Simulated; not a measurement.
**TiO2 with fluorine replacing O — gradients around a point defect**

Defect: fluorine replacing O, cell charge +1, 36 atoms; a supercell of TiO2 (rutile type, P4_2/mnm) built from a structure deposited in the COD, with the ions relaxed around the defect (PBE).

Space group Pmm2 (No. 25); a = 6.4969, b = 8.8770, c = 6.4969 Å.

| site | Wyckoff | site symmetry | x | y | z |
| --- | --- | --- | --- | --- | --- |
| Ti1 | 1a | mm2 | 0.0000 | 0.0000 | 0.9775 |
| Ti2 | 2g | m.. | 0.0000 | 0.3331 | 0.0091 |
| Ti4 | 1c | mm2 | 0.5000 | 0.0000 | 0.4995 |
| Ti5 | 2h | m.. | 0.5000 | 0.3333 | 0.4962 |
| Ti7 | 2g | m.. | 0.0000 | 0.1781 | 0.5142 |
| Ti8 | 1b | mm2 | 0.0000 | 0.5000 | 0.4968 |
| Ti10 | 2h | m.. | 0.5000 | 0.1664 | 0.0001 |
| Ti11 | 1d | mm2 | 0.5000 | 0.5000 | 0.9944 |
| F | 1a | mm2 | 0.0000 | 0.0000 | 0.2992 |
| O14 | 2g | m.. | 0.0000 | 0.3326 | 0.3076 |
| O16 | 1c | mm2 | 0.5000 | 0.0000 | 0.8033 |
| O17 | 2h | m.. | 0.5000 | 0.3328 | 0.8032 |
| O19 | 4i | 1 | 0.3013 | 0.1657 | 0.4986 |
| O20 | 2f | .m. | 0.3031 | 0.5000 | 0.4997 |
| O22 | 4i | 1 | 0.8060 | 0.1657 | 0.0005 |
| O23 | 2f | .m. | 0.8057 | 0.5000 | 0.0017 |
| O25 | 1a | mm2 | 0.0000 | 0.0000 | 0.6891 |
| O26 | 2g | m.. | 0.0000 | 0.3344 | 0.6970 |
| O28 | 1c | mm2 | 0.5000 | 0.0000 | 0.1952 |
| O29 | 2h | m.. | 0.5000 | 0.3333 | 0.1955 |

One atom of each set is listed; the run and its k-mesh use a cell of 36 atoms with edges of 6.50, 6.50, 8.88 Å.

Level of theory: DFT, PBE, plane waves and PAW (field gradients read without the response of the frozen cores, which leaves them typically 4 to 6 % off), scalar-relativistic, 420 eV cutoff, Γ-centred 4×4×3 k-points, Fermi–Dirac smearing 0.01 eV, cell charge +1.

C_Q = eQV_zz/h, which is 24.18 MHz for Q = 1 b and V_zz = 10²¹ V/m²; η = (V_xx − V_yy)/V_zz.

Moments used: Q(47Ti) = 302.0 mb; Q(17O) = -25.58 mb. A dash for C_Q marks nuclei without such a moment.

**Question.** List the sites by distance from the defect with their parameters.

**Answer.** The run is not spin-polarised.

```csv
site,atoms alike,distance (Å),V_zz (10²¹ V/m²),η,C_Q (MHz)
F,1,0.00,-7.45,0.54,–
Ti1,1,2.09,4.13,0.79,30.2
Ti7,2,2.11,4.02,0.33,29.3
O25,1,2.53,-2.80,0.89,1.73
O22,4,2.74,2.26,0.89,-1.40
O19,4,2.77,-2.69,0.95,1.66
O17,2,5.45,2.38,0.83,-1.47
Ti11,1,5.85,-2.43,0.32,-17.7
```

The nearest sites are listed, then the nearest (where missing) and the farthest of each element: 8 of 20 sites, with |V_zz| up to 3.11 on the others.

In the pure host the sites of O and Ti aren't cubic and carry a gradient already, which isn't given here, so their values aren't the defect's effect alone.

The impurity has 3 Ti at 2.09–2.11 Å.

The defect repeats with the cell of 36 atoms, so it feels its images. O17 and Ti11 lie about as near to a second image as to the first, so V_zz and η there (zeros too) aren't those beside a lone defect. The relaxation keeps the site symmetry mm2 of the start, so the impurity can move only along its axis; a start off the site could end lower. A uniform background compensates the cell's charge. The cell keeps the host's lattice, and with the defect in it the PBE pressure is 7 GPa (in a charged cell this depends on the convention for the mean potential). Where η is near 1 the sign of V_zz means little.

Run time: the run behind this (36 atoms in its input) needed 79 s on 4 threads of AMD EPYC 9R45 (Zen 5), with a peak memory of 2.4 GiB. Command: `dft run input.yaml --threads 4 --pin off --max-ram 8192MiB --backend cpu --events-out ev --progress --plain --runs-dir out`. The machine was shared, so the time is rough. The program was a development build.
